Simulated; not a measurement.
TlSbTe2 (started from an entry of an open crystallographic database), relaxed with r2SCAN, was run in a plane-wave code under altered settings. All numbers are computed, without spin polarisation but where a row says otherwise.

```xyz
4
Lattice="2.2345 1.2901 7.9035 -2.2345 1.2901 7.9035 0.0000 -2.5802 7.9035" Properties=species:S:1:pos:R:3 pbc="T T T"
Tl    0.0000    0.0000    0.0000
Sb    0.0000    0.0000   11.8553
Te    0.0000    0.0000    5.6716
Te    0.0000    0.0000   18.0390
```

The base run's other keys:
```yaml
kpoints:
  mp_grid: { grid: [4, 4, 4] }
hamiltonian:
  xc: hse06
scf:
  occupations: { method: fixed }
  n_extra_bands: 5
```

It takes 18 iterations with 2691 plane waves at 420 eV and 13 k points, and leaves a mean stress of -0.64 GPa. The gap over this mesh is 0.407 eV. It ran on 4 threads of Arm Neoverse N1 (shared host).

Outcomes, with energy and stress as changes against the base:

| setting | outcome | ΔF (meV/atom) | Δ mean stress (GPa) | gap on the mesh (eV) | iterations | wall time |
| --- | --- | --- | --- | --- | --- | --- |
| PBE hybrid, exx coeff 0.75, omega 0.1 1/Å | converged | – | -2.2 | 1.829 | 26 | 93 s |
| scf.n_extra_bands: 0 | converged | 0.0 | 0.0 | 0.407 | 20 | 69 s |

A dash marks a value that wasn't obtained or can't be compared. Stress is positive in compression. The base took 68 s.

- PBE hybrid, exx coeff 0.75, omega 0.1 1/Å. That is 75 % exact exchange, screened with ω = 0.1 1/Å, against HSE06's 25 % screened at 0.208 1/Å. The mean stress moves by -2.2 GPa and the gap on the mesh by +1.422 eV (to 1.829). Totals of different functionals aren't comparable. The program warns that on this mesh the truncation of the exchange isn't bounded, so part of the change can be an error of the mesh.

Within 1 meV an atom, 0.1 GPa and 0.005 eV of the base stay: scf.n_extra_bands: 0.

Spin-orbit coupling is left out; in compounds of Pb, Bi, Tl or Hg it can lower a gap by up to about 1 eV, split its edges or invert the bands.

The program warns that its thresholds are loose for a hybrid's stress.
